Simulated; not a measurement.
**Zn2PHO5: a single-point run**

The task is a single point on Zn2PHO5 that gives the gradients at the nuclei.

Computed with an electronic-structure code (DFT, PBE, plane-wave PAW, default files, scalar-relativistic, unless a step's input says otherwise).

## (1) The system as given

Symmetry: Pnnm, No. 58, orthorhombic system. The conventional cell has a = 8.214 Å, b = 8.396 Å, c = 6.062 Å, α = 90.00°, β = 90.00°, γ = 90.00°. Zn (site symmetry 2) has 6 O at 2.05 to 2.32 Å as nearest neighbours. Around Zn (site symmetry m) lie 5 O at 2.02 to 2.08 Å. H (site symmetry m) is surrounded by 1 O at 0.98 Å. P (site symmetry m) has 4 O at 1.56 to 1.57 Å as nearest neighbours. Around O (site symmetry m) lie 1 H at 0.98 Å. O (site symmetry 1) has 1 P at 1.56 Å and 1 Zn at 2.08 Å as nearest neighbours. Around O (site symmetry m) lie 1 P at 1.57 Å and 2 Zn at 2.06 to 2.07 Å. O (site symmetry m) is surrounded by 1 P at 1.57 Å and 2 Zn at 2.08 Å.

Coordinates:

```
Zn H P O
1.0
     8.21356    0.00000    0.00000
     0.00000    8.39598    0.00000
     0.00000    0.00000    6.06249
Zn H P O
8 4 4 20
Cartesian
  0.0000 4.1980 4.5637
  4.1068 0.0000 4.5300
  0.0000 4.1980 1.4988
  4.1068 0.0000 1.5325
  1.1137 7.2474 0.0000
  7.0998 1.1486 0.0000
  5.2205 5.3466 3.0312
  2.9930 3.0494 3.0312
  1.8442 4.8582 0.0000
  6.3693 3.5378 0.0000
  5.9510 7.7358 3.0312
  2.2625 0.6602 3.0312
  2.0507 6.2062 3.0312
  6.1628 2.1898 3.0312
  6.1575 6.3878 0.0000
  2.0561 2.0082 0.0000
  0.9439 5.2363 0.0000
  7.2696 3.1597 0.0000
  5.0507 7.3577 3.0312
  3.1629 1.0383 3.0312
  6.0263 1.2849 4.2903
  2.1873 7.1111 4.2903
  1.9195 2.9131 4.8034
  6.2941 5.4828 4.8034
  0.9343 0.9158 0.0000
  7.2792 7.4802 0.0000
  5.0411 3.2822 3.0312
  3.1725 5.1138 3.0312
  3.4197 1.2341 0.0000
  4.7938 7.1619 0.0000
  7.5265 2.9639 3.0312
  0.6870 5.4321 3.0312
  1.9195 2.9131 1.2591
  6.2941 5.4828 1.2591
  6.0263 1.2849 1.7722
  2.1873 7.1111 1.7722
```

## (2) The calculation

input.yaml

```yaml
crystal:
  lattice:
    - [8.213562, 0.0, 0.0]
    - [0.0, 8.395985, 0.0]
    - [0.0, 0.0, 6.062492]
  atoms:
    - { symbol: Zn, position: [0.0, 0.5, 0.752782] }
    - { symbol: Zn, position: [0.5, 0.0, 0.747218] }
    - { symbol: Zn, position: [0.0, 0.5, 0.247218] }
    - { symbol: Zn, position: [0.5, 0.0, 0.252782] }
    - { symbol: Zn, position: [0.135597, 0.863196, 0.0] }
    - { symbol: Zn, position: [0.864403, 0.136804, 0.0] }
    - { symbol: Zn, position: [0.635597, 0.636804, 0.5] }
    - { symbol: Zn, position: [0.364403, 0.363196, 0.5] }
    - { symbol: H, position: [0.224535, 0.578633, 0.0] }
    - { symbol: H, position: [0.775465, 0.421367, 0.0] }
    - { symbol: H, position: [0.724535, 0.921367, 0.5] }
    - { symbol: H, position: [0.275465, 0.078633, 0.5] }
    - { symbol: P, position: [0.249676, 0.739188, 0.5] }
    - { symbol: P, position: [0.750324, 0.260812, 0.5] }
    - { symbol: P, position: [0.749676, 0.760812, 0.0] }
    - { symbol: P, position: [0.250324, 0.239188, 0.0] }
    - { symbol: O, position: [0.114922, 0.623666, 0.0] }
    - { symbol: O, position: [0.885078, 0.376334, 0.0] }
    - { symbol: O, position: [0.614922, 0.876334, 0.5] }
    - { symbol: O, position: [0.385078, 0.123666, 0.5] }
    - { symbol: O, position: [0.733696, 0.153032, 0.707683] }
    - { symbol: O, position: [0.266304, 0.846968, 0.707683] }
    - { symbol: O, position: [0.233696, 0.346968, 0.792317] }
    - { symbol: O, position: [0.766304, 0.653032, 0.792317] }
    - { symbol: O, position: [0.113754, 0.109077, 0.0] }
    - { symbol: O, position: [0.886246, 0.890923, 0.0] }
    - { symbol: O, position: [0.613754, 0.390923, 0.5] }
    - { symbol: O, position: [0.386246, 0.609077, 0.5] }
    - { symbol: O, position: [0.416354, 0.146989, 0.0] }
    - { symbol: O, position: [0.583646, 0.853011, 0.0] }
    - { symbol: O, position: [0.916354, 0.353011, 0.5] }
    - { symbol: O, position: [0.083646, 0.646989, 0.5] }
    - { symbol: O, position: [0.233696, 0.346968, 0.207683] }
    - { symbol: O, position: [0.766304, 0.653032, 0.207683] }
    - { symbol: O, position: [0.733696, 0.153032, 0.292317] }
    - { symbol: O, position: [0.266304, 0.846968, 0.292317] }
kpoints:
  mp_grid: { grid: [3, 3, 4] }
scf:
  occupations: { method: fermi_dirac, width: 0.02 }
  max_iter: 100
hamiltonian:
  xc: pbe
  pseudopotentials: { kind: paw }
output:
  forces: true
  stress: true
  populations: true
  efg:
    quadrupole_moments_barn: { Zn: 0.122, H: 0.00285783, O: -0.02558 }
    contact_densities: true
basis:
  ecutrho_ratio: 2
```

On the command line:

```bash
$ dft run input.yaml --threads 1 --pin off --max-ram 3072MiB --backend cpu --events-out ev --progress --plain --runs-dir out
```

What it wrote (excerpt; [...] marks lines left out):

```text
Warning: basis.ecutrho_ratio = 2 (ecutrho = 840 eV) is below the records' recommended 1680 eV
settings of this run that can trade accuracy for cost: basis.ecutrho_ratio < 4. Do not mix this run's numbers with those of runs without the same settings; the input reference describes each key
Warning: RAYON_NUM_THREADS=1 ignored (pool sized by the plan → 1); use --threads N
[...]
Pseudopotentials: kind: paw
Pseudopotential: Zn, paw, valence charge 12, recommended cutoff 420 eV (normal), Zn.paw
Pseudopotential: H, paw, valence charge 1, recommended cutoff 420 eV (normal), H.paw
Pseudopotential: P, paw, valence charge 5, recommended cutoff 420 eV (normal), P.paw
Pseudopotential: O, paw, valence charge 6, recommended cutoff 420 eV (normal), O.paw
Functional definition: PBE
[...]
Crystal: 36 atoms, lattice volume = 418.075 Å³
Basis set: ecut = 420 eV, 8143 PW (Γ), exchange–correlation on 96×96×72 points (8 copies of the dense FFT grid, shifted against one another)
Bands: 156, of which v1, the nominal top of the filled ones, is band 120 counted from 1 (119 counted from 0)
Symmetry: 8 space group operations
Space group: Pnnm (ITA 58), of the structure as read, at distance tolerance 7.5e-5 Å
k-points: 12 of 36
[...]
SCF iter   1: F=—  HF=-40999.696910 eV  |F-HF|=—  |Δ(HF+E_count)|=         —  Δρ=2.23e-3  dr2=1.82e-2  ethr=1.77e-3  ⟨swp⟩=6.8  Hψ=8427  notcnv=0  defer=245
[...]
            electrostatic potential = -620.451043 V   contact ρ = 2156.245721 e/Å³
[...]
            electrostatic potential = -620.451043 V   contact ρ = 2156.245721 e/Å³
[...]
            electrostatic potential = -620.798265 V   contact ρ = 2156.276335 e/Å³
[...]
            electrostatic potential = -620.798265 V   contact ρ = 2156.276335 e/Å³
[...]
            electrostatic potential = -620.798265 V   contact ρ = 2156.276335 e/Å³
[...]
            electrostatic potential = -620.798265 V   contact ρ = 2156.276335 e/Å³
--- Band table (eV; the first three rows and the last of 12) ---
[...]
--- Löwdin populations: 36 sites ---
  site symbol       q [e]
     0     Zn     10.5296
     1     Zn     10.5296
     2     Zn     10.5296
     3     Zn     10.5296
     4     Zn     10.4997
     5     Zn     10.4997
     6     Zn     10.4997
     7     Zn     10.4997
     8      H      0.6055
     9      H      0.6055
    10      H      0.6055
    11      H      0.6055
    12      P      2.8716
    13      P      2.8716
    14      P      2.8716
    15      P      2.8716
    16      O      6.9753
    17      O      6.9753
    18      O      6.9753
    19      O      6.9753
    20      O      6.9538
    21      O      6.9538
    22      O      6.9538
    23      O      6.9538
    24      O      6.9744
    25      O      6.9744
    26      O      6.9744
    27      O      6.9744
    28      O      6.9556
    29      O      6.9556
    30      O      6.9556
    31      O      6.9556
    32      O      6.9538
    33      O      6.9538
    34      O      6.9538
    35      O      6.9538
  spilling = 0.011346 (of n_electrons = 240.000000)
settings of this run that can trade accuracy for cost: basis.ecutrho_ratio < 4. Do not mix this run's numbers with those of runs without the same settings; the input reference describes each key
```

Wall time 68 s (1 thread of Intel Xeon 6975P-C (Granite Rapids), shared host); peak memory 1.2 GiB.

## (3) Checking the result

The program finished normally, with warnings (cutoff below recommended). Its log warns: «basis.ecutrho_ratio = 2 (ecutrho = 840 eV) is below the records' recommended 1680 eV»

Look at the input: basis.ecutrho_ratio is 2. The density cutoff must be at least four times the energy cutoff of the waves.

Run again and compare: delete basis.ecutrho_ratio (the default then holds).

## (4) Second run, to compare

Besides the cure, the input differs in scf.max_iter.

input.yaml, as its differences from that of step 2:

```diff
@@ -46,3 +46,2 @@
   occupations: { method: fermi_dirac, width: 0.02 }
-  max_iter: 100
 hamiltonian:
@@ -57,3 +56 @@
     contact_densities: true
-basis:
-  ecutrho_ratio: 2
```

On the command line:

```bash
$ dft run input.yaml --threads 1 --pin off --max-ram 3072MiB --backend cpu --events-out ev --progress --plain --runs-dir out
```

Excerpt of the output:

```text
[...]
Basis set: ecut = 420 eV, 8143 PW (Γ), exchange–correlation on 120×120×90 points (8 copies of the dense FFT grid, shifted against one another)
[...]
k-points: 12 of 36
[...]
SCF iter   1: F=—  HF=-40999.456441 eV  |F-HF|=—  |Δ(HF+E_count)|=         —  Δρ=2.22e-3  dr2=1.74e-2  ethr=1.77e-3  ⟨swp⟩=7.2  Hψ=8590  notcnv=0  defer=214
preconditioner: auto → Resta (q_TF=auto, 2.487 Å⁻¹)  ε∞=4.7  [insulator: Δε(μ)=3.090 eV  Ē_g=14.720 eV  σ=0.020 eV  W_gap=1.00  n_scr=108 (ndim 8)  ℏωp=28.1 eV  f_vac=0.152  D(μ)=0.00/eV (n_scr^D=0)  ε∞_Penn≈4.7]
SCF iter   2: F=—  HF=-40999.453252 eV  |F-HF|=—  |Δ(HF+E_count)|=   3.19e-3  Δρ=1.10e-3  dr2=4.57e-3  ethr=7.27e-6  ⟨swp⟩=3.0  Hψ=3997  notcnv=0  defer=363
[...]
SCF iter   8: F=—  HF=-40999.453741 eV  |F-HF|=—  |Δ(HF+E_count)|=   2.20e-7  Δρ=1.22e-5  dr2=5.29e-7  ethr=5.58e-10  ⟨swp⟩=2.1  Hψ=2855  notcnv=0  defer=363
SCF iter   9: F=-40999.453741 eV  HF=-40999.453741 eV  |F-HF|=6.59e-9  |Δ(HF+E_count)|=   1.21e-7  Δρ=2.77e-6  dr2=4.95e-8  ethr=4.17e-11  ⟨swp⟩=13.9  Hψ=11898  notcnv=0
[...]
SCF converged after 9 iterations
Free energy (F): -40999.453741 eV
[...]
E sigma→0 (E₀):  -40999.453741 eV
Fermi energy:    5.985858 eV
[...]
  P = ⅓ Tr σ = -0.0789 GPa (-0.789 kbar)
[...]
```

Wall time 53 s (1 thread of Intel Xeon 6975P-C (Granite Rapids), shared host); peak memory 1.1 GiB.

Like atoms gathered into sites:

```tsv
site	atoms	first shell	V_zz (10²¹ V/m²)	η	C_Q (MHz)
Zn1	1, 2, 3, 4	2 H at 2.47 Å, 6 O at 2.05–2.32 Å	7.50	0.03	22.1 (⁶⁷Zn)
Zn5	5, 6, 7, 8	1 H at 2.50 Å, 5 O at 2.02–2.08 Å	-4.75	0.14	-14.0 (⁶⁷Zn)
H	9, 10, 11, 12	1 O at 0.98 Å; also 2 O at 2.32 Å	4.00	0.02	0.276 (²H)
P	13, 14, 15, 16	4 O at 1.56–1.57 Å	1.10	0.20	–
O17	17, 18, 19, 20	1 H at 0.98 Å, 3 Zn at 2.02–2.05 Å	9.96	0.25	-6.16 (¹⁷O)
O21	21, 22, 23, 24, …	1 H at 2.32 Å, 1 P at 1.56 Å, 2 Zn at 2.08–2.32 Å	10.13	0.60	-6.27 (¹⁷O)
O25	25, 26, 27, 28	1 P at 1.57 Å, 2 Zn at 2.06–2.07 Å	9.51	0.74	-5.88 (¹⁷O)
O29	29, 30, 31, 32	1 P at 1.57 Å, 2 Zn at 2.08 Å; also 1 Zn at 3.32 Å	9.80	0.53	-6.06 (¹⁷O)
```

V_zz is the principal component of the electric field gradient with the largest magnitude, η = (V_xx − V_yy)/V_zz and C_Q = eQV_zz/h. Nuclear quadrupole moments: year-2017 set (Pyykkö). A dash under C_Q marks elements without a common quadrupolar isotope.

```csv
run,ending,energy change,pressure (GPa),gap (eV),force (eV/Å),cycles,time
first try,converged,-6.7 meV/atom,0.8,3.07,0.13,9,68 s
second try,converged,0,-0.1,3.09,0.12,9,53 s
```

## (5) Results

```
                           quantity                     value
                          first try   converged, 9 SCF cycles
                 fault in the input   density grid too coarse
                         second try   converged, 9 SCF cycles
energy (zero set by the potentials)            -40999.4537 eV
                           pressure                 -0.08 GPa
                    gap on the mesh                   3.09 eV
                      largest force                0.120 eV/Å
               largest V_zz in size  10.13 × 10²¹ V/m² at O21
```

What this shows: Both runs converge, but the first lies -6.7 meV/atom from the second; on mending, the pressure goes from 0.8 to -0.1 GPa. The second, on usual settings, is the one to trust of the two, though its own convergence isn't tested here. The largest force in the second run is 0.120 eV/Å, so the atoms are not at their relaxed places.

The gaps are Kohn-Sham values of a semilocal functional, not quasiparticle or optical gaps. Such gaps usually fall short of the measured ones.
